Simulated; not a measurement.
Runs of the program on Co. It takes space group P6_3/mmc (No. 194, hexagonal). The conventional cell has a = 2.472 Å, b = 2.472 Å, c = 4.021 Å, α = 90.00°, β = 90.00°, γ = 120.00°. Co (site symmetry -6m2) has 12 Co at 2.47 Å as nearest neighbours.

| task | fixed moment (μB) | cell | k mesh | target pressure (GPa) | pressure (GPa) | moment (μB) |
| --- | --- | --- | --- | --- | --- | --- |
| single point | 6.0 | as given | 10 × 10 × 6 | - | 41.8 | 6.00 |
| relaxation of cell and atoms | - | relaxed to 10 GPa | 12 × 12 × 7 | 10 | 10.0 | 3.03 |
| single point | 5.0 | as given | 10 × 10 × 6 | - | (a) | 5.00 |
| single point | 4.0 | as given | 10 × 10 × 6 | - | 3.1 | 4.00 |
| single point | 3.0 | as given | 10 × 10 × 6 | - | -7.4 | 3.00 |

Alike in all rows: level PBEsol; potentials or basis built-in PAW; spin collinear, ferromagnetic start; cutoff (eV) 420; smearing fermi-dirac 0.05 eV.

Question: Estimate the missing entries.

Answer: (a) 18.9.

Caveats: the PAW data sets come from PBE, with cores solved anew for the run's functional, which leaves a small shift of forces and pressure; the total moment is fixed, so each spin has its own Fermi level (some runs); the thresholds are loose for stress (some runs); the pressure on the cell as given is tens of GPa (some runs); the plane-wave basis is chosen anew once the cell has moved, so the energies of steps on either side of that aren't comparable (some runs).

Wall time of the runs with 2 atoms in the input: PBEsol single point (4 runs), 1.9 to 2.4 s each; PBEsol cell relaxation, 22 s. They ran on 2 threads of Arm Neoverse V2. Launch command: `dft run input.yaml --threads 2 --pin off --max-ram 5632MiB --backend cpu --events-out ev --progress --plain --runs-dir out`. The times give a sense of scale, and aren't a controlled comparison. The hosts were shared, so the times are rough. The program was a development build.
